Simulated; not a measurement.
**AlP: short molecular dynamics**

Aim: for AlP, run short molecular dynamics at set temperatures.

Program: an electronic-structure code. Level of theory: DFT PBEsol, scalar-relativistic, plane waves, PAW. These are calculated values, not measurements.

**1. The structure to begin with**

It takes space group P6_3mc (No. 186, hexagonal). The conventional cell has a = 3.863 Å, b = 3.863 Å, c = 6.341 Å, α = 90.00°, β = 90.00°, γ = 120.00°. Al (site symmetry 3m) is surrounded by 4 P at 2.37 to 2.38 Å. P (site symmetry 3m) has 4 Al at 2.37 to 2.38 Å as nearest neighbours.

As a file:

```cif
data_structure
_symmetry_space_group_name_H-M 'P 1'
_symmetry_Int_Tables_number 1
_cell_length_a 3.8635
_cell_length_b 3.8635
_cell_length_c 6.3414
_cell_angle_alpha 90.000
_cell_angle_beta 90.000
_cell_angle_gamma 120.000
_cell_volume 81.97
loop_
_atom_site_label
_atom_site_type_symbol
_atom_site_fract_x
_atom_site_fract_y
_atom_site_fract_z
_atom_site_occupancy
Al1 Al 0.33333 0.66667 0.00007 1
Al2 Al 0.66667 0.33333 0.50007 1
P1 P 0.33333 0.66667 0.37493 1
P2 P 0.66667 0.33333 0.87493 1
```

Source of the structure: the Materials Project (structure only).

**2. Quick check of gap, pressure and forces**

Contents of input.yaml:

```yaml
crystal:
  lattice:
    - [3.8634827889, 0.0, 0.0]
    - [-1.9317413945, 3.3458742423, 0.0]
    - [0.0, 0.0, 6.34144315]
  atoms:
    - { symbol: Al, position: [0.33333333, 0.66666667, 6.9e-05] }
    - { symbol: Al, position: [0.66666667, 0.33333333, 0.500069] }
    - { symbol: P, position: [0.33333333, 0.66666667, 0.374931] }
    - { symbol: P, position: [0.66666667, 0.33333333, 0.874931] }
basis:
  ecutwfc: 420
kpoints:
  mp_grid: { grid: [6, 6, 4] }
hamiltonian:
  xc: pbesol
scf:
  occupations: { method: gaussian, width: 0.1 }
output:
  forces: true
  stress: true
  eigenvalues: true
```

The run is started by

```sh
$ dft run input.yaml --threads 4 --pin off --max-ram 5120MiB --backend cpu --events-out ev --progress --plain --runs-dir out
```

Output (excerpt; [...] marks lines left out):

```text
[...]
SCF converged after 6 iterations
Free energy (F): -2531.449229 eV
[...]
E sigma→0 (E₀):  -2531.449229 eV
Fermi energy:    5.938182 eV
[...]
--- Forces (eV/Å), atoms counted from 1 ---
  atom   1  Al     0.00000000     0.00000000    -0.00239087
  atom   2  Al    -0.00000000    -0.00000000    -0.00239087
  atom   3  P      0.00000000     0.00000000     0.00239692
  atom   4  P     -0.00000000    -0.00000000     0.00239692
[...]
--- Stress (GPa, compression-positive) ---
       -0.084396      -0.000000      -0.000000
       -0.000000      -0.084396       0.000000
       -0.000000      -0.000000      -0.167347
  P = ⅓ Tr σ = -0.1120 GPa (-1.120 kbar)
--- Band table (eV; the first three rows and the last of 21) ---
  k-point 0: bands = ["-6.5676", "-4.8854", "-0.6333", "4.0943", "4.0943", "4.9130", "5.0275", "5.0275", "7.3470", "8.1865", "9.2033", "9.2033"]
[...]
```

Wall time 0.88 s (4 threads of an x86-64 CPU, shared host); peak memory 0.41 GiB.

The cell is taken as given, not relaxed at this level.

**3. The perfect supercell on the trajectory's mesh**

Contents of input.yaml:

```yaml
crystal:
  lattice:
    - [1.9317413945, -3.3458742423, -6.34144315]
    - [1.9317413945, -3.3458742423, 6.34144315]
    - [-7.7269655778, -1.0e-10, 0.0]
  atoms:
    - { symbol: Al, position: [0.1666321667, 0.1667011667, 0.3333333333] }
    - { symbol: Al, position: [0.6666321667, 0.6667011667, 0.3333333333] }
    - { symbol: Al, position: [0.1666321667, 0.1667011667, 0.8333333333] }
    - { symbol: Al, position: [0.6666321667, 0.6667011667, 0.8333333333] }
    - { symbol: Al, position: [0.0832988333, 0.5833678333, 0.1666666667] }
    - { symbol: Al, position: [0.5832988333, 0.0833678333, 0.1666666667] }
    - { symbol: Al, position: [0.0832988333, 0.5833678333, 0.6666666667] }
    - { symbol: Al, position: [0.5832988333, 0.0833678333, 0.6666666667] }
    - { symbol: P, position: [0.9792011667, 0.3541321667, 0.3333333333] }
    - { symbol: P, position: [0.4792011667, 0.8541321667, 0.3333333333] }
    - { symbol: P, position: [0.9792011667, 0.3541321667, 0.8333333333] }
    - { symbol: P, position: [0.4792011667, 0.8541321667, 0.8333333333] }
    - { symbol: P, position: [0.8958678333, 0.7707988333, 0.1666666667] }
    - { symbol: P, position: [0.3958678333, 0.2707988333, 0.1666666667] }
    - { symbol: P, position: [0.8958678333, 0.7707988333, 0.6666666667] }
    - { symbol: P, position: [0.3958678333, 0.2707988333, 0.6666666667] }
  symmetry: { detect: false }
basis:
  ecutwfc: 420
kpoints:
  mp_grid: { grid: [2, 2, 2], shift: [0.5, 0.5, 0.5] }
hamiltonian:
  xc: pbesol
scf:
  occupations: { method: gaussian, width: 0.1 }
output:
  forces: true
  stress: true
  eigenvalues: true
```

The run is started by

```sh
$ dft run input.yaml --threads 4 --pin off --max-ram 5120MiB --backend cpu --events-out ev --progress --plain --runs-dir out
```

Output (excerpt; [...] marks lines left out):

```text
Warning: RAYON_NUM_THREADS=4 ignored (pool sized by the plan → 4); use --threads N
[...]
Pseudopotentials: kind: paw
Pseudopotential: Al, paw, valence charge 3, recommended cutoff 420 eV (normal), Al.paw
Pseudopotential: P, paw, valence charge 5, recommended cutoff 420 eV (normal), P.paw
Functional definition: PBEsol
[...]
Crystal: 16 atoms, lattice volume = 327.896 Å³
Basis set: ecut = 420 eV, 6411 PW (Γ), exchange–correlation on 100×100×108 points (8 copies of the dense FFT grid, shifted against one another)
Bands: 48, of which v1, the nominal top of the filled ones, is band 32 counted from 1 (31 counted from 0)
Symmetry: 1 space group operations
k-points: 4 of 8 (time reversal used)
[...]
SCF iter   1: F=—  HF=-10126.055419 eV  |F-HF|=—  |Δ(HF+E_count)|=         —  Δρ=3.91e-3  dr2=8.79e-2  ethr=1.77e-3  ⟨swp⟩=10.2  Hψ=1166  notcnv=0
[...]
SCF iter   6: F=-10126.032545 eV  HF=-10126.032545 eV  |F-HF|=2.97e-8  |Δ(HF+E_count)|=   2.08e-6  Δρ=3.73e-6  dr2=8.18e-8  ethr=1.56e-10  ⟨swp⟩=10.5  Hψ=941  notcnv=0
[...]
SCF converged after 6 iterations
Free energy (F): -10126.032545 eV
[...]
E sigma→0 (E₀):  -10126.032545 eV
Fermi energy:    5.888350 eV
[...]
--- Forces (eV/Å), atoms counted from 1 ---
  atom   1  Al     0.01798168     0.01036316    -0.00668694
  atom   2  Al     0.01798070     0.01039907    -0.00669250
  atom   3  Al     0.01795335     0.01034934    -0.00669166
  atom   4  Al     0.01795302     0.01038222    -0.00671392
  atom   5  Al    -0.01794154    -0.01036820    -0.00667884
  atom   6  Al    -0.01796750    -0.01036281    -0.00667995
  atom   7  Al    -0.01799151    -0.01036830    -0.00667534
  atom   8  Al    -0.01796935    -0.01039543    -0.00665814
[...]
--- Stress (GPa, compression-positive) ---
       -0.637093      -0.555668      -0.000002
       -0.555666       0.004524      -0.000001
       -0.000002      -0.000001      -0.091436
  P = ⅓ Tr σ = -0.2413 GPa (-2.413 kbar)
--- Band table (eV) ---
[...]
```

It took 2.6 s on 4 threads of an x86-64 CPU, shared host; peak memory 0.64 GiB.

**4. Dynamics at 1200 K**

48 steps of 6 fs with a Langevin thermostat, velocities drawn for 1200 K, at 1.04 times the reference volume.

input.yaml, as its differences from that of step 3:

```diff
@@ -2,5 +2,5 @@
   lattice:
-    - [1.9317413945, -3.3458742423, -6.34144315]
-    - [1.9317413945, -3.3458742423, 6.34144315]
-    - [-7.7269655778, -1.0e-10, 0.0]
+    - [1.9571619596, -3.3899039526, -6.4248927612]
+    - [1.9571619596, -3.3899039526, 6.4248927612]
+    - [-7.8286478382, -1.0e-10, 0.0]
   atoms:
@@ -22,3 +22,2 @@
     - { symbol: P, position: [0.3958678333, 0.2707988333, 0.6666666667] }
-  symmetry: { detect: false }
 basis:
@@ -30,3 +29,5 @@
 scf:
-  occupations: { method: gaussian, width: 0.1 }
+  occupations: { method: fermi_dirac, width: 0.1034 }
+  lower_state_search: "off"
+  convergence: { dr2_threshold: 1.0e-07 }
 output:
@@ -34,2 +35,9 @@
   stress: true
-  eigenvalues: true
+md:
+  timestep: 6.0
+  n_steps: 48
+  ensemble: nvt_langevin
+  temperature: 1200.0
+  initial_velocities: maxwell_boltzmann
+  seed: 30198
+  friction: 0.005
```

The run is started by

```sh
$ dft run input.yaml --threads 4 --pin off --max-ram 5120MiB --backend cpu --events-out ev --progress --plain --runs-dir out
```

Output (excerpt; [...] marks lines left out):

```text
Warning: md: disabling space-group detection — thermal motion breaks the input geometry's symmetry, so no spatial operation reduces the k-mesh or symmetrises the density; time reversal is kept, so that k and −k are solved as one point where they differ and the mesh holds both, and exact [...]
Warning: output.stress: scf.convergence.dr2_threshold = 1e-7 eV (the SCF's general default) is looser than the 1.6e-9 eV advised for a printed stress (1e-10 eV for each atom of the cell: 16). What an SCF threshold leaves in a stress goes as its square root, and in the free energy as the [...]
Warning: RAYON_NUM_THREADS=4 ignored (pool sized by the plan → 4); use --threads N
[...]
[... 4 set-up lines as earlier in the session ...]
[...]
Crystal: 16 atoms, lattice volume = 341.012 Å³
Basis set: ecut = 420 eV, 6659 PW (Γ), exchange–correlation on 108×108×108 points (8 copies of the dense FFT grid, shifted against one another)
Bands: 48, of which v1, the nominal top of the filled ones, is band 32 counted from 1 (31 counted from 0)
[... 1 set-up line as earlier in the session ...]
k-points: 4 of 8 (time reversal used)
[...]
SCF iter   1: F=—  HF=-10125.905401 eV  |F-HF|=—  |Δ(HF+E_count)|=         —  Δρ=3.92e-3  dr2=9.42e-2  ethr=1.77e-3  ⟨swp⟩=10.2  Hψ=1170  notcnv=0
[...]
md step     0: t =     0.00 fs  T =  1125.0 K  F+E_penalty+E_count = -10125.88149400 eV  E_kin = 2.326680 eV  P_inst = -2.6184 GPa  (7 SCF iters)
[...]
md step     1: t =     6.00 fs  T =   960.3 K  F+E_penalty+E_count = -10125.69577706 eV  E_kin = 1.986024 eV  P_inst = -2.6173 GPa  (7 SCF iters)
[...]
SCF iter   5: F=—  HF=-10125.256256 eV  |F-HF|=—  |Δ(HF+E_count)|=   8.80e-6  Δρ=3.21e-5  dr2=7.05e-6  ethr=1.46e-7  ⟨swp⟩=2.2  Hψ=283  notcnv=0
```

**5. The log goes on: dynamics (nvt_langevin) at 1200 K, volume x 1.04**

Output, continued (excerpt; [...] marks lines left out):

```text
SCF iter   6: F=—  HF=-10125.256256 eV  |F-HF|=—  |Δ(HF+E_count)|=   7.21e-7  Δρ=6.43e-6  dr2=2.70e-7  ethr=1.10e-8  ⟨swp⟩=2.2  Hψ=307  notcnv=0
[...]
md step     2: t =    12.00 fs  T =   700.2 K  F+E_penalty+E_count = -10125.25625577 eV  E_kin = 1.448148 eV  P_inst = -2.5327 GPa  (7 SCF iters)
[...]
md step    13: t =    78.00 fs  T =   525.1 K  F+E_penalty+E_count = -10124.08301245 eV  E_kin = 1.086014 eV  P_inst = -3.6620 GPa  (6 SCF iters)
[...]
md step    24: t =   144.00 fs  T =   955.5 K  F+E_penalty+E_count = -10124.13673988 eV  E_kin = 1.976146 eV  P_inst = -2.3364 GPa  (5 SCF iters)
[...]
md step    35: t =   210.00 fs  T =  1067.2 K  F+E_penalty+E_count = -10123.97596337 eV  E_kin = 2.207080 eV  P_inst = -2.1760 GPa  (6 SCF iters)
[...]
SCF converged after 7 iterations
Free energy (F): -10123.313815 eV
[...]
E sigma→0 (E₀):  -10123.313727 eV
Entropy (-TS):   -0.000175 eV (-0.011 meV/atom)
Fermi energy:    5.541557 eV
[...]
--- Forces (eV/Å), atoms counted from 1 ---
  atom   1  Al     0.08684289     1.37502992     1.14662576
  atom   2  Al    -1.97773429    -0.04300407     0.44557271
  atom   3  Al    -0.10787949     0.86928191     0.05244220
  atom   4  Al     1.25832450     0.85554585    -2.02996774
  atom   5  Al     0.28921593     1.03377371    -1.77297428
  atom   6  Al     1.70035710    -0.67039607     0.55311595
  atom   7  Al    -1.18835744    -0.60968071     1.80713381
  atom   8  Al     0.60303443    -0.71109841     0.27090835
[...]
--- Stress (GPa, compression-positive) ---
       -2.268535      -0.468957       0.020810
       -0.468951      -3.186627       0.543772
        0.020808       0.543767      -3.249476
  P = ⅓ Tr σ = -2.9015 GPa (-29.015 kbar)
--- MD trajectory: 48 steps, t = 0.0 → 288.0 fs ---
  final state: T = 633.5 K   F+E_penalty+E_count = -10123.31381486 eV   E_kin = 1.310113 eV
```

Wall time 84 s (4 threads of an x86-64 CPU, shared host); peak memory 0.71 GiB.

**6. Along the run**

Every 2 steps (energy changes from step 0; pressure with its kinetic part):

```csv
time (fs),T (K),potential (meV/atom),pressure (GPa)
0.0,1125,0.0,-2.6
12.0,700,39.1,-2.5
24.0,605,73.8,-2.6
36.0,701,69.4,-3.3
48.0,596,85.0,-3.6
60.0,462,116.5,-3.6
72.0,355,125.1,-3.7
84.0,635,98.5,-3.6
96.0,833,95.5,-3.1
108.0,1028,102.5,-2.7
120.0,961,104.1,-2.7
132.0,956,92.8,-2.7
144.0,956,109.0,-2.3
156.0,841,122.1,-2.4
168.0,888,122.1,-2.7
180.0,733,138.3,-2.7
192.0,814,127.8,-2.7
204.0,1156,112.5,-2.4
216.0,1156,121.5,-2.0
228.0,1084,128.7,-2.1
240.0,1134,145.7,-2.3
252.0,842,171.5,-2.5
264.0,913,161.4,-2.6
276.0,711,161.9,-2.6
288.0,634,160.5,-2.5
```

Positions and forces at chosen times:

```xyz
16
Lattice="1.957 -3.390 -6.425 1.957 -3.390 6.425 -7.829 0.000 0.000" Properties=species:S:1:pos:R:3:forces:R:3 pbc="T T T" time_fs=192.0 T_K=814
Al   -1.806   -0.871    0.298    0.069    0.796   -1.396
Al    0.133   -4.503    0.291   -1.730    0.535    0.265
Al   -5.863   -1.028    0.060    0.757    0.915   -0.169
Al   -3.938   -4.211    0.058    0.516    0.799   -0.966
Al   -0.288   -2.150    3.262    0.506    0.336    0.128
Al   -0.007   -1.823   -2.854    0.366   -0.777   -0.818
Al   -3.994   -2.047    3.262   -0.056   -0.049    0.499
Al   -4.165   -2.196   -3.082    0.802   -0.652   -0.316
P    -0.198   -4.181   -3.876    0.797    0.443    0.903
P    -0.140   -4.479    2.800   -0.067    0.382   -1.393
P    -4.046   -4.631   -4.025   -0.697    1.451    0.848
P    -3.854   -4.208    2.333   -0.682   -0.763    1.920
P     2.003   -5.221   -0.761    0.025   -1.818   -0.185
P     0.050   -2.167   -0.511   -0.485   -0.183   -0.257
P    -2.121   -5.442   -0.763    1.314   -0.580    0.579
P    -3.691   -1.863   -0.750   -1.432   -0.834    0.356
16
Lattice="1.957 -3.390 -6.425 1.957 -3.390 6.425 -7.829 0.000 0.000" Properties=species:S:1:pos:R:3:forces:R:3 pbc="T T T" time_fs=288.0 T_K=634
Al   -1.992   -1.174   -0.220    0.087    1.375    1.147
Al    0.251   -4.003    0.071   -1.978   -0.043    0.446
Al   -5.667   -0.865    0.056   -0.108    0.869    0.052
Al   -3.907   -4.634    0.324    1.258    0.856   -2.030
Al   -0.251   -1.905    3.612    0.289    1.034   -1.773
Al   -0.343   -2.024   -3.258    1.700   -0.670    0.553
Al   -4.091   -1.894    2.978   -1.188   -0.610    1.807
Al   -4.038   -1.790   -3.209    0.603   -0.711    0.271
P    -0.331   -4.254   -4.192    2.361    0.480    0.312
P    -0.013   -4.001    2.593   -1.373    0.181   -0.976
P    -4.108   -4.088   -3.939   -0.363   -0.397   -0.194
P    -4.103   -4.244    2.510   -0.506    0.217    1.051
P     1.927   -5.415   -0.530   -0.020   -1.189   -0.214
P     0.143   -1.797   -0.857   -0.001   -0.906   -0.251
P    -1.835   -5.331   -0.761    0.192   -0.135   -0.087
P    -3.894   -2.252   -0.806   -0.953   -0.351   -0.114
```

Pair distribution functions g(r) over the second half, up to half the cell's height:

```
r (Å)  Al-P
 2.05   0.0
 2.15   0.3
 2.25   3.7
 2.35   7.4
 2.45   7.3
 2.55   3.2
 2.65   1.1
 2.75   0.2
 2.85   0.1
```

**7. What came out**

```
                                                 quantity                value
               mean temperature, second half (1200 K run)  916 K, spread 161 K
                  mean pressure, second half (1200 K run)             -2.4 GPa
mean potential energy above the perfect cell (1200 K run)         147 meV/atom
       mean square move, first to last frame (1200 K run)   Al 0.13, P 0.06 Å²
```

In words: Over the second half of the 1200 K run the temperature averages 916 K, with a standard deviation of 161 K. Among the stored frames no atom gets farther than 0.5 Å from its first place (drift of the whole removed), against a shortest distance of 2.40 Å, so within this short run the atoms stay near their sites. The time step is on the long side for these atoms. The trajectories are far too short for converged averages.
